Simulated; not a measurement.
**Stability checks on a candidate for Hf2Si**

It was relaxed at this level from a Materials Project cell.

Method: DFT PBE, scalar-relativistic, plane waves, PAW. The final run on the 6-atom cell used 420 eV, a Γ-centred 10×10×10 mesh, 0.10 eV smearing and no spin polarisation.

```yaml
crystal:
  lattice:
    - [-3.29188, 3.29188, 2.59658]
    - [3.29188, -3.29188, 2.59658]
    - [3.29188, 3.29188, -2.59658]
  atoms:
    - { symbol: Hf, position: [0.84310, 0.65690, 0.50000] }
    - { symbol: Hf, position: [0.34310, 0.84310, 0.18621] }
    - { symbol: Hf, position: [0.15690, 0.34310, 0.50000] }
    - { symbol: Hf, position: [0.65690, 0.15690, 0.81379] }
    - { symbol: Si, position: [0.75000, 0.75000, 0.00000] }
    - { symbol: Si, position: [0.25000, 0.25000, 0.00000] }
```

Formation energies are uncorrected and refer to the elements' standard structures at the same level.

Task: These tests were run: energy against the elements; random kick, then relaxation without symmetry; elastic tensor. What do they show?

Result:

| test | result |
| --- | --- |
| energy against the elements | −0.74 eV/atom |
| random kick, then relaxation without symmetry | returns |
| elastic tensor | least eigenvalue 86 GPa |

It fails none of these tests. Competing phases weren't compared here. Phonons away from Γ weren't computed.

These runs have no spin–orbit coupling, which can matter for Hf. The kick test ran on a coarse mesh. The run for the elastic tensor used a 10×10×10 k mesh and Fermi–Dirac smearing of 0.15 eV.

Wall time of the runs with 6 atoms in the input, where recorded: PBE single point, 2.3 s; PBE cell relaxation, 73 s; PBE elastic-constant run, 16 min. They ran on one thread of AMD EPYC 9R45 (Zen 5). Launch command: `dft run input.yaml --threads 1 --pin off --max-ram 2560MiB --backend cpu --events-out ev --progress --plain --runs-dir out`. This isn't a like-for-like benchmark. The hosts were shared, and the program was a development build.
